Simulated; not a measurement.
## What is wrong with this input? (Fe3Co)

Intended: Fe3Co, r2SCAN, plane waves and PAW. The input:

```yaml
crystal:
  lattice:
    - [4.023579445, 0.0, 0.0]
    - [0.0, 4.023579445, 0.0]
    - [0.0, 0.0, 2.82770517]
  atoms:
    - { symbol: Fe, position: [0.5, 0.5, 0.0], spin: 2.96 }
    - { symbol: Fe, position: [0.5, 0.0, 0.5], spin: 3.16 }
    - { symbol: Fe, position: [0.0, 0.5, 0.5], spin: 3.16 }
    - { symbol: Co, position: [0.0, 0.0, 0.0], spin: 2.11 }
basis:
  ecutwfc: 500
kpoints:
  mp_grid: { grid: [10, 10, 14] }
hamiltonian:
  xc: r2scan
scf:
  occupations: { method: gaussian, width: 0.1 }
  n_extra_bands: 0
output:
  forces: true
  stress: true
  eigenvalues: true
  populations: true
magnetization:
  spin_polarized: true
```

Command:

```bash
dft run input.yaml --threads 1 --pin off --max-ram 2560MiB --backend cpu --events-out ev --progress --plain --runs-dir out
```

Output, shortened:

```text
Error: inconsistent input (scf.n_extra_bands): n_bands = 33 cannot host the net starting moment |Σ_I m_I| = 11.3900 μB: with N_el = 65 the majority spin channel must hold (N_el + |M|)/2 = 38.1950 electrons at no more than one per band — at least 39 bands (33 bands cap the reachable moment at 2·n_bands − N_el = 1.0000 μB); raise scf.n_extra_bands until at least 39 bands are solved (omitted, it auto-derives to 46)
```

Question: Name the fault and the cure.

Answer: The fault is too few bands for the starting moment. The majority spin channel needs (N + |M|)/2 bands for N electrons and a moment M. The cure is more bands.

Mended input, as a difference (which also takes the starting moments of the reference run):

```diff
 crystal:
   atoms:
-    - { symbol: Fe, position: [0.5, 0.5, 0.0], spin: 2.96 }
-    - { symbol: Fe, position: [0.5, 0.0, 0.5], spin: 3.16 }
-    - { symbol: Fe, position: [0.0, 0.5, 0.5], spin: 3.16 }
-    - { symbol: Co, position: [0.0, 0.0, 0.0], spin: 2.11 }
+    - { symbol: Fe, position: [0.5, 0.5, 0.0], spin: 3.03 }
+    - { symbol: Fe, position: [0.5, 0.0, 0.5], spin: 3.2 }
+    - { symbol: Fe, position: [0.0, 0.5, 0.5], spin: 3.2 }
+    - { symbol: Co, position: [0.0, 0.0, 0.0], spin: 2.15 }
 scf:
-  n_extra_bands: 0
```

The mended run converges, with a pressure of 0.37 GPa, no gap, site moments (μB) Fe +2.69, Fe +2.87 (×2), Co +1.92.

Time of the mended run: 5.8 min on 1 thread of Intel(R) Xeon(R) Processor @ 2.50GHz (Skylake/Cascade Lake), on a shared host, peak memory 1 GiB.